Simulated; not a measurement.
SiC (F-43m): r²SCAN against PBEsol and LDA

```xyz
2
Lattice="0.0000 2.1782 2.1782 2.1782 0.0000 2.1782 2.1782 2.1782 0.0000" Properties=species:S:1:pos:R:3 pbc="T T T"
Si    0.0000    0.0000    0.0000
C     3.2673    3.2673    3.2673
```

This cell (10.33 Å³ an atom) was relaxed by PAW under r²SCAN, and each functional gets its own cell relaxed so. Quantity: Kohn-Sham band edges (generalised Kohn-Sham for r²SCAN; the gap between refined extrema, the direct gap on the fine mesh).

Runs: (1) r²SCAN, all-electron LAPW, scalar-relativistic; k mesh 8×8×8, fixed occupations, basis error target 1 meV/atom. (2) PBEsol, all-electron LAPW, scalar-relativistic; k mesh 10×10×10, fixed occupations, basis error target 1 meV/atom. (3) LDA, all-electron LAPW, scalar-relativistic; k mesh 8×8×8, fixed occupations, basis error target 1 meV/atom.

Under r²SCAN: gap = 1.72 eV, least direct gap = 5.06 eV, electron conductivity mass = 0.288 mₑ, ε∞ without local fields (PAW) = 6.54.

Task: Which way does PBEsol move the volume, and by how much?

Result: a = 4.357 Å, 10.34 Å³ an atom: the same within 0.1 %.

Task: What does PBEsol give for these quantities?

Result: 

```tsv
quantity	r²SCAN	PBEsol	change
gap	1.72 eV	1.24 eV	-28 %
least direct gap	5.06 eV	4.46 eV	-12 %
electron conductivity mass	0.288 mₑ	0.286 mₑ	under 1 %
ε∞ without local fields (PAW)	6.54	7.35	+12 %
```

Task: Which way does LDA move the volume, and by how much?

Result: a = 4.329 Å, 10.14 Å³ an atom: 1.9 % smaller.

Task: What does LDA give for these quantities?

Result: 

| quantity | r²SCAN | LDA | change |
| --- | --- | --- | --- |
| gap | 1.72 eV | 1.30 eV | -25 % |
| least direct gap | 5.06 eV | 4.53 eV | -10 % |
| electron conductivity mass | 0.288 mₑ | 0.290 mₑ | under 1 % |
| ε∞ without local fields (PAW) | 6.54 | 7.25 | +11 % |

Known limits: semilocal gaps are low, and light masses and ε∞ follow the gap.

Time and hardware: 9 timed runs behind this (inputs of 2 atoms) took 4.5 to 42 s of wall time each (median 13 s), on one thread of various Arm Neoverse and Intel Xeon processors. Among them: PBEsol band structure (2 runs), 11 to 26 s each; LDA band structure (2 runs), 13 to 27 s each; r2SCAN band structure (2 runs), 26 to 42 s each. Launch command: `dft run input.yaml --threads 1 --pin off --max-ram 3072MiB --backend cpu --events-out ev --progress --plain --runs-dir out`. The times give a sense of scale, and aren't a controlled comparison. The hosts were shared, so the times are rough. The program was a development build.
